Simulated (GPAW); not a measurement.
# CrB2W (Amm2) in GPAW: reference runs

How does CrB2W come out in PBEsol? The cell is run as given.

All numbers are computed with GPAW 26.7.0; they aren't measurements. Logs are shortened: lines on timing, memory, paths and dates and some standing lists are left out, and cuts for length are marked. The log counts tension as positive stress, the text compression.

## 1. Starting point

Symmetry: Amm2, No. 38, orthorhombic system. Conventional cell: a = 3.001 Å, b = 3.058 Å, c = 8.166 Å, α = 90.00°, β = 90.00°, γ = 90.00°. W (site symmetry mm2) has 7 B at 2.27 to 2.33 Å as nearest neighbours. Around Cr (site symmetry mm2) lie 7 B at 2.23 to 2.46 Å. Around B (site symmetry mm2) lie 2 B at 1.81 Å. B (site symmetry mm2) has 2 B at 1.81 Å as nearest neighbours.

The cell comes from a database or a generator and needn't be the stable form of this composition.

## 2. Single point, PBEsol, collinear spin, ferromagnetic start

run.py

```python
from ase import Atoms
from ase.dft.bandgap import bandgap
from ase.io import write
from ase.units import Bohr, GPa
from gpaw import GPAW, PW, setup_paths
from gpaw.elf import elf_from_dft_calculation

setup_paths.insert(0, '.')

atoms = Atoms(['W', 'Cr', 'B', 'B'],
              cell=[[3.00149233, 0.0, 0.0],
                    [0.0, 1.52891052, 4.0832047],
                    [0.0, -1.52891052, 4.0832047]],
              scaled_positions=[[0.5, 0.85130673, 0.85130673],
                                [0.0, 0.14120491, 0.14120491],
                                [0.0, 0.44196061, 0.44196061],
                                [0.5, 0.56552675, 0.56552675]],
              pbc=True)
atoms.set_initial_magnetic_moments([0.0, 3.0, 0.0, 0.0])

calc = GPAW(mode=PW(800),
            xc='PBEsol',
            kpts={'size': (9, 9, 9), 'gamma': True},
            occupations={'name': 'fermi-dirac', 'width': 0.05},
            nbands=28,
            convergence={'density': 1e-05, 'energy': 1e-05},
            maxiter=150,
            txt='gpaw.txt')
atoms.calc = calc
energy = atoms.get_potential_energy()
forces = atoms.get_forces()
stress = atoms.get_stress()
calc.write('gs.gpw')
write('result.traj', atoms)
print(f'Energy: {energy:.6f} eV')
print('Forces (eV/A):')
print(forces.round(4))
print('Stress (GPa):', (stress / GPa).round(3))
print('Moments:', calc.get_magnetic_moments().round(3))
print('Fermi level:', round(calc.get_fermi_level(), 4), 'eV')
print(f'Gap: {bandgap(calc)[0]:.4f} eV, direct: {bandgap(calc, direct=True)[0]:.4f} eV')

# fields on the real-space grid
write('density.cube', atoms, data=calc.get_pseudo_density() * Bohr**3)
write('potential.cube', atoms, data=calc.get_electrostatic_potential())
write('spin.cube', atoms, data=(calc.get_pseudo_density(spin=0) - calc.get_pseudo_density(spin=1)) * Bohr**3)
write('elf.cube', atoms, data=elf_from_dft_calculation(calc).data)
```

Potentials or basis: PAW data sets generated in the run's folder for this functional, pw.

Command:

```sh
$ gpaw-setup -f PBEsol B Cr W
$ OMP_NUM_THREADS=1 python run.py
```

gpaw.txt:

```text
__  _  _
 | _ |_)|_||  |
 |__||  | ||/\| - 26.7.0

Input parameters:
  mode=PW(ecut=800.0),
  convergence={'density': 1e-05, 'energy': 1e-05},
  kpts=MonkhorstPack(size=(9, 9, 9), gamma=True),
  maxiter=150,
  nbands=28,
  occupations=Occupations(name='fermi-dirac', width=0.05),
  xc=XC(name='PBEsol')

Diagonalizing LCAO Hamiltonian
Converting LCAO to pw mode

           W

           B

       B

       Cr

Atoms  # Å, Bohr magnetons
|   | symbol |        x |         y |        z |    initial magnetic moments |
|---|--------|----------|-----------|----------|-----------------------------|
| 0 |      W | 1.500746 |  0.000000 | 6.952119 | ( 0.0000,  0.0000,  0.0000) |
| 1 |     Cr | 0.000000 | -0.000000 | 1.153137 | ( 0.0000,  0.0000,  3.0000) |
| 2 |      B | 0.000000 |  0.000000 | 3.609231 | ( 0.0000,  0.0000,  0.0000) |
| 3 |      B | 1.500746 |  0.000000 | 4.618323 | ( 0.0000,  0.0000,  0.0000) |

Unit cell  # Å
| periodic |        x |         y |        z |  lengths |    angles |
|----------|----------|-----------|----------|----------|-----------|
|      yes | 3.001492 |  0.000000 | 0.000000 | 3.001492 | 41.055706 |
|      yes | 0.000000 |  1.528911 | 4.083205 | 4.360061 | 90.000000 |
|      yes | 0.000000 | -1.528911 | 4.083205 | 4.360061 | 90.000000 |

Number of symmetries: 4
Symmetry operations  # r_c * U_cc + t_c -> r_c
|   | kind |            matrix            |
|---|------|------------------------------|
| 0 |  E   |  1, 0, 0,  0, 1, 0,  0, 0, 1 |
| 1 |  σ   |  1, 0, 0,  0, 0, 1,  0, 1, 0 |
| 2 |  σ   | -1, 0, 0,  0, 1, 0,  0, 0, 1 |
| 3 |  C2  | -1, 0, 0,  0, 0, 1,  0, 1, 0 |

BZ-sampling:
  Number of BZ points: 729
  Number of IBZ points: 125

  Monkhorst-Pack size: [9, 9, 9]
  Monkhorst-Pack shift: [0, 0, 0]

K-points  # in reciprocal-cell coordinates
|     |                                coordinates |     weight |
|-----|--------------------------------------------|------------|
|   0 | (  0.00000000,   0.00000000,   0.00000000) | 0.00137174 |
|   1 | (  0.00000000,   0.11111111,  -0.11111111) | 0.00274348 |
|   2 | (  0.00000000,   0.11111111,   0.00000000) | 0.00548697 |
|   3 | (  0.00000000,   0.11111111,   0.11111111) | 0.00274348 |
|   4 | (  0.00000000,   0.22222222,  -0.22222222) | 0.00274348 |
|   5 | (  0.00000000,   0.22222222,  -0.11111111) | 0.00548697 |
|   6 | (  0.00000000,   0.22222222,   0.00000000) | 0.00548697 |
|   7 | (  0.00000000,   0.22222222,   0.11111111) | 0.00548697 |
|   8 | (  0.00000000,   0.22222222,   0.22222222) | 0.00274348 |
|   9 | (  0.00000000,   0.33333333,  -0.33333333) | 0.00274348 |
| ... |                                            |            |
| 124 | (  0.44444444,   0.44444444,   0.44444444) | 0.00548697 |

Plane wave coefficients: 1941
Cutoff: 800.0 eV

Spin-components: 2 (collinear spins)
Bands:           28
Projectors:      22
Spin-degeneracy: 1
Datatype:        complex128

Parallelization:
  kpt:    1
  domain: 1
  band:   1

Density:
[... 75 lines left out ...]
    |   2s |  2.000 |      -9.361 |    0.635 |
    |   2p |  1.000 |      -3.555 |    0.635 |
    |    s |        |      17.850 |    0.635 |
    |    p |        |      23.657 |    0.635 |
    |    d |        |       0.000 |    0.635 |

    Using partial waves for B as LCAO basis

Reference energy: -468527.609976  # eV

eigensolver:
  PPCG
  Converge bands: occupied
  niter=2

density mixing:
  MSR1-Mixer
  Pratt-step length: 0.05
  Maximum mixing coefficient: 0.75
  Old densities: 10
  SVD Regularization: 0.005
  Good broyden scale: 1.0
  Trust region scale: 1.0
  Backstep threshold: 4.0
  History deletion threshold: 6.0
  Fourier metric: weight=20.0, sigma=0.015

occupation numbers:
  Fermi-Dirac:
    width: 0.0500  # eV

poisson solver:
  ecut: 6400.0  # eV

xc functional:
  name: PBEsol with 2 nearest neighbor stencil

convergence criteria:
- Maximum integral of absolute [dens]ity change: 1e-05 electrons / valence electron
- Maximum [total energy] change in last 3 cyles: 1e-05 eV / valence electron
- Maximum integral of absolute [eigenst]ate change: 4e-08 eV^2 / valence electron
maximum number of iterations: 150

SCF iterations
|iter     | |      energy | eigst |  dens |  magmom |
|---------|-|-------------|-------|-------|---------|
|iter:   1| |  -40.209141 | +0.10 |       |  +2.9899|
|iter:   2| |  -39.471122 | -1.98 | -0.80 |  +2.9245|
|iter:   3| |  -38.463398 | -1.52 | -0.87 |  +2.5261|
|iter:   4| |  -38.400436 | -2.36 | -1.12 |  +2.2489|
|iter:   5| |  -38.441658 | -3.19 | -1.30 |  +2.0008|
|iter:   6| |  -38.516453 | -3.05 | -1.43 |  +1.4933|
|iter:   7| |  -38.573612 | -2.93 | -1.65 |  +0.6152|
|iter:   8| |  -38.620158 | -3.26 | -1.62 |  +0.2993|
|iter:   9| |  -38.649334 | -3.07 | -1.82 |  -0.1473|
|iter:  10| |  -38.642889 | -3.39 | -1.77 |  -0.2055|
|iter:  11| |  -38.645733 | -4.00 | -2.24 |  +0.0749|
|iter:  12| |  -38.645682 | -4.69 | -2.58 |  +0.0036|
|iter:  13| |  -38.645711c| -5.78 | -3.16 |  -0.0055|
|iter:  14| |  -38.645724c| -6.69 | -3.44 |  +0.0008|
|iter:  15| |  -38.645727c| -6.94 | -3.84 |  -0.0011|
|iter:  16| |  -38.645728c| -7.95c| -4.16 |  -0.0000|
|iter:  17| |  -38.645728c| -7.76c| -4.59 |  -0.0001|
|iter:  18| |  -38.645728c| -8.49c| -5.17c|  -0.0000|

Converged in 18 steps
Energy contributions relative to reference atoms: (reference = -468527.609976)

Energy contributions:
  Kinetic:           6.121808
  Coulomb:         -10.604354
  Zero:              0.235043
  External:          0.000000
  Xc:              -34.389050
  Entropy:          -0.018350
  Spinorbit:         0.000000
  ----------------------------
  Free energy:     -38.654903
  Extrapolated:    -38.645728

dipole moment: (-12.031473, -0.000000, 6.119460)  # |e|*Ang

Total magnetic moment: (0.000000, 0.000000, -0.000006)

Local magnetic moments
|        x |        y |         z |
|----------|----------|-----------|
| 0.000000 | 0.000000 | -0.000023 |  # W    0
| 0.000000 | 0.000000 | -0.000002 |  # Cr   1
| 0.000000 | 0.000000 |  0.000004 |  # B    2
| 0.000000 | 0.000000 |  0.000002 |  # B    3

Fermi level: 13.741
Eigenvalues  # (at kpt = [0.000, 0.000, 0.000])
| band index |      eig [eV] | occ [0-1] |      eig [eV] | occ [0-1] |
|------------|---------------|-----------|---------------|-----------|
|          0 |       -60.310 |     1.000 |       -60.310 |     1.000 |
|        ... |               |           |               |           |
|          6 |         8.929 |     1.000 |         8.928 |     1.000 |
|          7 |         9.550 |     1.000 |         9.550 |     1.000 |
|          8 |         9.702 |     1.000 |         9.702 |     1.000 |
|          9 |         9.961 |     1.000 |         9.961 |     1.000 |
|         10 |        11.634 |     1.000 |        11.634 |     1.000 |
|         11 |        12.793 |     1.000 |        12.793 |     1.000 |
[... 8 lines left out ...]
|         20 |        21.726 |     0.000 |        21.726 |     0.000 |
|         21 |        22.277 |     0.000 |        22.277 |     0.000 |
|        ... |               |           |               |           |
|         27 |        26.118 |     0.000 |        26.118 |     0.000 |

No gap
No difference between direct/indirect transitions

Forces  # eV/Ang
|       x |       y |        z |
|---------|---------|----------|
| 0.00000 | 0.00000 |  0.01873 |  # W    0
| 0.00000 | 0.00000 |  0.06696 |  # Cr   1
| 0.00000 | 0.00000 | -0.05248 |  # B    2
| 0.00000 | 0.00000 | -0.03319 |  # B    3

Stress tensor  # eV/Ang^3
|        x |        y |        z |
|----------|----------|----------|
| 0.020433 | 0.000000 | 0.000000 |
| 0.000000 | 0.016897 | 0.000000 |
| 0.000000 | 0.000000 | 0.019035 |

# Writing to gs.gpw (mode='')
```

stdout:

```text
Energy: -38.645728 eV
Forces (eV/A):
[[ 0.      0.      0.0187]
 [ 0.      0.      0.067 ]
 [ 0.      0.     -0.0525]
 [ 0.      0.     -0.0332]]
Stress (GPa): [3.274 2.707 3.05  0.    0.    0.   ]
Moments: [-0. -0.  0.  0.]
Fermi level: 13.7409 eV
Gap: 0.0000 eV, direct: 0.0000 eV
```

Run time: 7.8 min. Hardware: 1 thread of Arm Neoverse V2, shared host; peak memory 0.47 GiB.

What came out:

| Item | Value |
| --- | --- |
| Free energy | -38.6549 eV |
| Pressure | -3.0 GPa |
| Largest force | 0.067 eV/Å |
| Band gap on the k mesh | none (metal or under the smearing width) |
| Net moment | 0.00 μB per cell |

Forces on the atoms (eV/Å):
```
W    0.000  0.000  0.019
Cr   0.000  0.000  0.067
B    0.000  0.000 -0.052
B    0.000  0.000 -0.033
```

Caveat: the starting moments collapsed, and a magnetic state may lie lower. Spin-orbit coupling is left out, which matters for the levels of W.
